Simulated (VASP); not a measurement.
A run of VASP 6.6.1 is set up as follows.

The input INCAR:

```
PREC = Accurate ; ENCUT = 600
EDIFF = 1E-7 ; ISMEAR = 0
SIGMA = 0.03 ; LREAL = False
LASPH = True ; NELM = 80
ALGO = Normal ; ISIF = 4
LWAVE = False ; LCHARG = False
IBRION = 2 ; NSW = 40
EDIFFG = -0.01
```

File KPOINTS:

```
regular mesh
0
Gamma
  9 9 5
```

Contents of POSCAR:

```
InAs                                    
1.0
    4.3111735596      0.0000000000      0.0000000000
   -2.1555867798      3.7335858228      0.0000000000
    0.0000000000      0.0000000000      7.0867252874
  In              As            
     2     2
Direct
     0.6666666699999979    0.3333333300000021    0.5006085228552963
     0.3333333300000021    0.6666666699999979    0.0006085228552963
     0.6666666699999979    0.3333333300000021    0.8748914771446989
     0.3333333300000021    0.6666666699999979    0.3748914771446990
```

Potentials or basis: VASP PAW LDA potentials, release 64 (In_d, As).

The run is started by

```console
$ cat potpaw_LDA.64/In_d/POTCAR potpaw_LDA.64/As/POTCAR > POTCAR
$ mpirun -np 1 vasp_std > vasp.out
```

Q: Predict the band gap on the k mesh.

A: None (metal or under the smearing width).

Final structure:
```
CELL_PARAMETERS angstrom
4.31117 0.00000 0.00000
-2.15559 3.73359 0.00000
0.00000 0.00000 7.08673
ATOMIC_POSITIONS crystal
In 0.66667 0.33333 0.50061
In 0.33333 0.66667 0.00061
As 0.66667 0.33333 0.87489
As 0.33333 0.66667 0.37489
```

Caveat: the relaxation stopped at its first step, so nothing moved.

Cost: the LDA relaxation behind this (4 atoms in its input) took 4 min on one MPI rank of AMD EPYC 7R43 (Zen 3). The host was shared, so the time is rough.
